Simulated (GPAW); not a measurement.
Input of a GPAW 26.7.0 run:

run.py

```python
from ase.eos import EquationOfState
from ase.io import Trajectory, read
from ase.units import GPa
from gpaw import GPAW, PW

atoms = read('Au.cif')

traj = Trajectory('eos.traj', 'w')
volumes, energies = [], []
for x in [0.94, 0.96, 0.98, 1.0, 1.02, 1.04, 1.06]:
    a = atoms.copy()
    a.set_cell(atoms.cell * x**(1 / 3), scale_atoms=True)
    calc = GPAW(mode=PW(600),
                xc={'name': 'BEEF-vdW', 'backend': 'libvdwxc'},
                kpts={'size': (11, 11, 11), 'gamma': True},
                occupations={'name': 'fermi-dirac', 'width': 0.05},
                nbands=14,
                convergence={'density': 1e-05, 'energy': 1e-05},
                maxiter=150,
                txt=f'eos-{x:.2f}.txt')
    a.calc = calc
    energies.append(a.get_potential_energy(force_consistent=True))
    volumes.append(a.get_volume())
    calc.write(f'eos-{x:.2f}.gpw')
    traj.write(a)
    print(f'{x:.2f} {volumes[-1]:10.4f} A^3 {energies[-1]:14.6f} eV', flush=True)

v0, e0, B = EquationOfState(volumes, energies, eos='birchmurnaghan').fit()
print(f'V0 = {v0:.4f} A^3, E0 = {e0:.6f} eV, B0 = {B / GPa:.2f} GPa')
```

Contents of Au.cif:

```cif
data_Au
_cell_length_a 2.87792460
_cell_length_b 2.87792460
_cell_length_c 2.87792460
_cell_angle_alpha 60.00000000
_cell_angle_beta 60.00000000
_cell_angle_gamma 60.00000000
_space_group_name_H-M_alt 'P1'
_space_group_name_Hall 'P 1'
_space_group_IT_number 1
loop_
_space_group_symop_operation_xyz
'x,y,z'
loop_
_atom_site_label
_atom_site_type_symbol
_atom_site_symmetry_multiplicity
_atom_site_Wyckoff_symbol
_atom_site_fract_x
_atom_site_fract_y
_atom_site_fract_z
_atom_site_occupancy
Au1 Au 1 a 0.0000000000 0.0000000000 0.0000000000 1
```

Potentials or basis: GPAW PAW data sets (gpaw-data 1.2.1), pw.

Command:

```bash
$ OMP_NUM_THREADS=1 python run.py
```

**Question.** What does it give for the bulk modulus?

**Answer.** 102 GPa (rough).

**Question.** Estimate the equilibrium volume.

**Answer.** 19.20 Å³/atom (rough: see the caveat).

Energy against volume, from the lowest point:
```
volume (Å³/atom)  energy (meV/atom)
          15.843             268.57
          16.181             197.92
          16.518             139.50
          16.855              91.68
          17.192              53.19
          17.529              22.96
          17.866               0.00
```

Caveat: with this Au data set, volumes or pressures lay over 1.5 % or 2 GPa off other programs in two to four cells of ten; the minimum lies near or beyond the end of the volumes run; the PAW data sets were made with another functional, which shifts forces and pressure a little. The run has no spin-orbit coupling, so splittings on Au are missing.

Time and hardware: the BEEF-vdW equation of state behind this took 67 s on one thread of AMD EPYC 7R13 (Zen 3). The host was shared, so the time is rough.
